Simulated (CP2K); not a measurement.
Crystal: Cu.

```
Cu
1.0
     2.55619    0.00000    0.00000
     1.27810    2.21373    0.00000
     1.27810    0.73791    2.08712
Cu
1
Direct
  0.00000 0.00000 0.00000
```

| Property | Result |
| --- | --- |
| Program | CP2K 2026.2 |
| Task | relaxation of cell and atoms |
| Functional | LDA |
| Potentials or basis | POTENTIAL_UZH Cu GTH-PBE-q11; TZVP-MOLOPT-PBE-GTH basis |
| Density cutoff | 9184 eV |
| k mesh | 10 × 10 × 10 |
| Occupations | fermi-dirac, width 0.05 eV |
| Spin | no spin polarisation |

At the start: pressure -9.4 GPa; volume 11.81 Å³/atom.

**Question.** How do energy, volume and symmetry change on relaxing?

**Answer.** Over 6 steps the energy falls by 19.8 meV/atom and the volume is 11.15 Å³/atom (-5.6 %); space group Fm-3m (No. 225, to 0.05 Å).

Step by step:
| step | energy change (eV) | largest force (eV/Å) | volume (Å³) |
| --- | --- | --- | --- |
| 1 | 0.0000 | 0.0000 | 11.81 |
| 2 | -0.0028 | 0.0000 | 11.76 |
| 3 | -0.0194 | 0.0000 | 11.08 |
| 4 | -0.0198 | 0.0000 | 11.16 |
| 5 | -0.0198 | 0.0000 | 11.15 |
| 6 | -0.0198 | 0.0000 | 11.15 |

Final structure:
```
Cu
1.0
     2.51845    0.00000    0.00000
     1.27808    2.17015    0.00000
     1.27808    0.73789    2.04090
Cu
1
Cartesian
  0.0000 0.0000 0.0000
```

Caveat: the potentials were made for another functional, which shifts forces and pressure; the basis of atomic orbitals isn't converged, which shifts pressures, moduli and gaps; the run breaks the cell's symmetry a little.

Cost: the LDA cell relaxation behind this took 15 min of wall time on one thread of Intel Xeon 6975P-C (Granite Rapids). Launch command: `OMP_NUM_THREADS=1 cp2k.psmp -i cu_vcrelax.inp -o cu_vcrelax.out`. The host was shared, so the time is rough.
